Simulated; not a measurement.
## Screening insulators for a gate stack

Plane-wave DFT, PBEsol, scalar-relativistic PAW potentials, cutoff 420 eV, no spin-orbit coupling; no spin polarisation. Relaxed crystals; ε∞, Born charges and zone-centre modes by linear response, the static permittivity ε0 as ε∞ plus the sum over polar modes (harmonic, 0 K, means of the diagonal; stability checked at Γ only), gaps on the k mesh. A strong mode gives over 5 % of ε0 − ε∞.

| crystal | k mesh | gap (eV) | ε∞ | largest Born charge (e) | lowest strong polar mode (cm⁻¹) |
| --- | --- | --- | --- | --- | --- |
| BN (F-43m) | 12×12×12 | 4.30 | 4.63 | 1.90 | 1047 |
| Si₃N₄ (P6_3/m) | 6×6×8 | 4.20 | 4.32 | 3.37 | 348 |
| Li₂CO₃ (C2/c) | 6×6×4 | 5.08 | 2.44 | 2.04 | 134 |
| MgO (Fm-3m) | 10×10×10 | 4.62 | 3.25 | 1.98 | 388 |

Task: Order these by static permittivity, and say what decides it.

Result: MgO (Fm-3m) 10.4, Si₃N₄ (P6_3/m) 8.3, BN (F-43m) 6.9, Li₂CO₃ (C2/c) 5.5. The lattice part ε0 − ε∞ is a sum over polar modes of terms that go as (mode charge)²/(Mω² V), with M the moving mass and V the cell volume. Mω² is the mode's spring constant, so weak springs, large Born charges and dense packing raise it. It is largest in MgO (Fm-3m) (7.2), although Li₂CO₃ (C2/c) has the lowest strong polar mode: the modes near it give only 20 % of that crystal's lattice part, and charges and cell volume count as much as frequency.

Task: How thick may each film be at an equivalent oxide thickness of 1 nm, and which holds back direct tunnelling best?

Result: A film of permittivity κ = ε0 and thickness t has the capacitance of SiO₂ (κ = 3.9) of thickness t × 3.9/κ, so t = κ/3.9 nm: BN (F-43m) 1.8 nm, Si₃N₄ (P6_3/m) 2.1 nm, Li₂CO₃ (C2/c) 1.4 nm, MgO (Fm-3m) 2.7 nm. The tunnelling current falls as exp(−2t√(2m*Φ)/ħ), so at fixed capacitance the exponent goes as κ√(m*Φ). Band offsets and tunnelling masses weren't computed; with a barrier in proportion to the gap and equal masses the measure is κ√E_g: MgO (Fm-3m) 22, Si₃N₄ (P6_3/m) 17, BN (F-43m) 14, Li₂CO₃ (C2/c) 12. By it MgO (Fm-3m) leads, with the highest κ too. A real choice also needs offsets of over 1 eV to both bands of the channel, stability against it, and few traps; Kohn–Sham gaps are too small and ε∞ somewhat too large, and films are often amorphous or of another phase. Compounds of Li, Na, K, Rb or Cs are ruled out in practice, since their ions drift in the gate field and shift the threshold.

Cost: about 41 core-minutes for the runs cited, on Arm Neoverse V1 (shared hosts).